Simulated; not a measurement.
# Yb2Sn: settings compared

Launch command:

```bash
dft run input.yaml --threads 1 --pin off --max-ram 2560MiB --backend cpu --events-out ev --progress --plain --runs-dir out
```

input.yaml:

```yaml
crystal:
  lattice:
    - [2.678616, 4.639496, 0.0]
    - [-2.678616, 4.639496, 0.0]
    - [0.0, 0.0, 7.044894]
  atoms:
    - { symbol: Yb, position: [0.0, 0.0, 0.0] }
    - { symbol: Yb, position: [0.0, 0.0, 0.5] }
    - { symbol: Yb, position: [0.3333, 0.3334, 0.75] }
    - { symbol: Yb, position: [0.6666, 0.6667, 0.25] }
    - { symbol: Sn, position: [0.3333, 0.3334, 0.25] }
    - { symbol: Sn, position: [0.6666, 0.6667, 0.75] }
  symmetry: { tolerance: 0.0003 }
kpoints:
  mp_grid: { grid: [4, 4, 3], shift: [0, 0, 0] }
magnetization:
  spin_polarized: false
scf:
  occupations: { method: tetrahedron }
hamiltonian:
  pseudopotentials: { kind: paw }
  xc: lda
basis:
  ecutwfc: 420
output:
  forces: true
  stress: true
  eigenvalues: true
```

Origin of the cell: a database entry, scaled a little.

Output of this run (shortened):

```
Warning: output.forces, output.stress, relax.cell or npt_langevin: where a Kohn–Sham band that disperses or a degenerate level is filled in part under the method tetrahedron, the forces or th […]
Warning: the atoms were moved onto the symmetric positions of the space group found under crystal.symmetry.tolerance 3.0e-4 (fractional; no operation is sought that the atoms, as they stand i […]
band count auto-derived: 77 (N_el = 124.0; filled up to band 62; 75 by the electrons, moments and atoms)
Pseudopotentials: kind: paw
Pseudopotential: Yb, paw, valence charge 24, recommended cutoff 420 eV (normal), Yb.paw
Pseudopotential: Sn, paw, valence charge 14, recommended cutoff 420 eV (normal), Sn.paw
Functional definition: SPW92
  exchange = slater_x
  correlation = pw_c
Crystal: 6 atoms, lattice volume = 175.100 Å³
Basis set: ecut = 420 eV, 3425 PW (Γ)
Bands: 77, of which v1, the nominal top of the filled ones, is band 62 counted from 1 (61 counted from 0)
Symmetry: 24 space group operations
Space group: P63/mmc (ITA 194), of the structure as read, at distance tolerance 1.7e-3 Å
[… 7 lines left out …]
Initial density: superposition of atomic densities (chi_scale 0.1, normalization cell)
Functional: x = slater, c = lda
SCF iter   1: F=—  HF=-66005.760964 eV  Δρ=2.38e-2  dr2=1.10e0  defer=2
SCF iter   2: F=—  HF=-66006.297849 eV  Δρ=7.49e-2  dr2=9.11e0  defer=58  recentre
SCF iter   3: F=—  HF=-66005.690019 eV  Δρ=2.42e-2  dr2=1.22e0  defer=41
SCF iter   4: F=—  HF=-66005.643257 eV  Δρ=2.13e-2  dr2=7.54e-1  defer=55
SCF iter   5: F=—  HF=-66005.566271 eV  Δρ=1.51e-2  dr2=4.47e-1  defer=56
[… 7 lines left out …]
SCF iter  13: F=—  HF=-66005.469924 eV  Δρ=1.33e-4  dr2=2.90e-5  defer=54
SCF iter  14: F=—  HF=-66005.469896 eV  Δρ=6.17e-5  dr2=8.42e-6  defer=54
SCF iter  15: F=—  HF=-66005.469901 eV  Δρ=2.30e-5  dr2=1.20e-6  defer=54
SCF iter  16: F=—  HF=-66005.469904 eV  Δρ=1.20e-5  dr2=2.41e-7  defer=54
SCF iter  17: F=-66005.469905 eV  HF=-66005.469905 eV  Δρ=3.36e-6  dr2=2.13e-8
SCF 1 converged in 17 iterations: F = -66005.469905 eV  dr2 = 2.13e-8
SCF converged after 17 iterations
Stability not checked: this state was not tested for a lower state beside it, because cold or Methfessel-Paxton smearing, or corrected tetrahedra, fill the levels in a way that the test cannot read (fill_not_monotonic; […]
Free energy (F): -66005.469905 eV
Harris-Foulkes:  -66005.469905 eV  (|F-HF|=2.92e-8)
Internal energy: -66005.469915 eV  (E = F + TS)
E sigma→0 (E₀):  -66005.469905 eV
Entropy (-TS):   0.000010 eV (0.002 meV/atom)
Fermi energy:    11.748757 eV
--- Per-component energies (eV) ---
  E_band       = -1.551396
  E_kinetic    = 1800.518161
  E_local      = -25995.089655  (includes V_loc(G=0)·N_el)
  E_nonlocal   = 2182.670733
  E_hartree    = 11646.882626
  E_xc         = -1405.823839
  E_vxc        = -1009.704105  (∫ρ·V_xc dr)
  E_paw        = -36474.113463  (= ΣΔE_a)
  E_vpaw       = -273.701036  (= ΣTr[D̂ρ^β])
  E_aug_tail   = 0.000008  (compensation charges beyond the density's cutoff)
  E_ewald      = -17770.099343
  E_core_change = 9.584858  (= ΣΔE_core)
  E_smearing   = 0.000010  (= −TS)
  Σ components = -66005.469905   (vs F -66005.469905, Δ=0.00e0)
--- Forces (eV/Å), atoms counted from 1 ---
  atom   1  Yb     0.000000     0.000000     0.000000
  atom   2  Yb    -0.000000     0.000000    -0.000000
  atom   3  Yb     0.000000     0.000000     0.000000
  atom   4  Yb    -0.000000    -0.000000     0.000000
  atom   5  Sn     0.000000     0.000000     0.000000
  atom   6  Sn     0.000000     0.000000     0.000000
  max |Σ_I F_I| component: 1.16e-17 eV/Å
--- Stress (GPa, compression-positive) ---
       -4.636491       0.000000       0.000000
       -0.000000      -4.636491       0.000000
        0.000000       0.000000      -5.471224
  P = ⅓ Tr σ = -4.9147 GPa (-49.147 kbar)
```

The same input was run again with these changes:

1. `scf.mixing.preconditioner` default → kerker; `scf.mixing.algorithm` default → broyden; `scf.mixing.beta` default → 0.7; `scf.eigensolver.kind` default → davidson; `basis.precision` default → f64
2. `hamiltonian.xc` lda → rpbe; `scf.mixing.algorithm` default → msr1; `scf.mixing.beta` default → 0.7; `scf.mixing.ndim` default → 16
3. `kpoints.mp_grid.grid` [4, 4, 3] → [2, 2, 2]
4. `hamiltonian.hubbard` default → { sites: [{ species: Yb, l: g, u_eff: 30.0 }] }; `scf.max_iter` default → 60

| run | end | SCF iterations | P (GPa) | max force component (eV/Å) | moment (μB) | ΔE(σ→0) (meV/atom) |
| --- | --- | --- | --- | --- | --- | --- |
| base | converged | 17 | -4.91 | 0.000 | – | 0 |
| 1 | converged | 21 | -4.91 | 0.000 | – | 0.00 |
| 2 | converged | 19 | 1.42 | 0.000 | – | – |
| 3 | converged | 26 | -4.38 | 0.000 | – | 40.70 |
| 4 | input refused | 0 | – | – | – | – |

Energies are compared only where functional, datasets, charge and starting cell are the same.

Not properties of the system: run 3 (too coarse or loose: `kpoints.mp_grid.grid` = [2, 2, 2]).

Caveats of the base run: f shells without a U or exact exchange are poorly placed; forces and stress under tetrahedra may miss the slope of the energy; no spin polarisation, so a magnetic state may lie lower; no spin-orbit coupling, though heavy elements are present; the k mesh is coarse if the cell is a metal.

Run 2: forces of this functional can be a tenth off on datasets made under PBE.

The base run ran for 3.8 s on 1 thread of AMD EPYC 9R45 96-Core Processor (Zen 5), on a shared host, peak memory 0.55 GiB, from the program's own first density.
